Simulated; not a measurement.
## AgO: frozen-core PAW against all-electron methods

```
Ag O
1.0
     2.92600   -1.73900    0.00000
     2.92600    1.73900    0.00000
    -1.65238    0.00000    5.24067
Ag O
2 2
Direct
  0.00000 0.50000 0.00000
  0.50000 0.00000 0.50000
  0.91600 0.08400 0.25000
  0.08400 0.91600 0.75000
```

Atom numbers follow the list: Ag1, Ag2, O3, O4.

The geometry is COD entry 1509488, unchecked; take it as a test cell.

All numbers are computed: DFT, PBE, PAW with the program's default frozen-core files, scalar-relativistic; DFT, PBE, all-electron PAW with datasets made for the crystal, scalar-relativistic; DFT, PBE, all-electron LAPW, scalar-relativistic.

For PAW: a Γ-centred 9×9×5 k mesh, Fermi–Dirac smearing of 0.02 eV, cutoff 420 eV, no spin polarisation. The crystal-made all-electron datasets (AE datasets) take a cutoff of 480 eV at this cell. LAPW targets a basis error of 1 meV/atom. The runs share mesh, smearing and spin set-up. Plane-wave (PAW) pressures include the program's estimate of the Pulay term.

Stress and pressure are positive in compression.

Levels count from the Fermi level.

```
                      quantity     PAW  AE datasets    LAPW
                pressure (GPa)    4.65         4.69    4.68
               stress xx (GPa)   -1.63        -1.59   -1.59
               stress yy (GPa)    7.42         7.44    7.44
               stress zz (GPa)    8.17         8.21    8.21
               stress xz (GPa)    6.81         6.83    6.83
         force on O3, y (eV/Å)   0.705        0.711   0.711
highest filled level at C (eV)  -1.298       -1.299  -1.299
  lowest empty level at C (eV)   0.731        0.731   0.731
highest filled level at D (eV)  -0.406       -0.406  -0.406
  lowest empty level at D (eV)   6.578        6.572   6.572
highest filled level at Γ (eV)  -0.274       -0.277  -0.277
  lowest empty level at Γ (eV)   1.007        1.006   1.006
```

Cost: 3 timed runs behind this (inputs of 4 atoms) took 39 s to 2.7 min of wall time each, on one thread of Arm Neoverse V2. Launch command: `dft run input.yaml --threads 1 --pin off --max-ram 4096MiB --backend cpu --events-out ev --progress --plain --runs-dir out`. The hosts were shared, so the times are rough. The program was a development build.
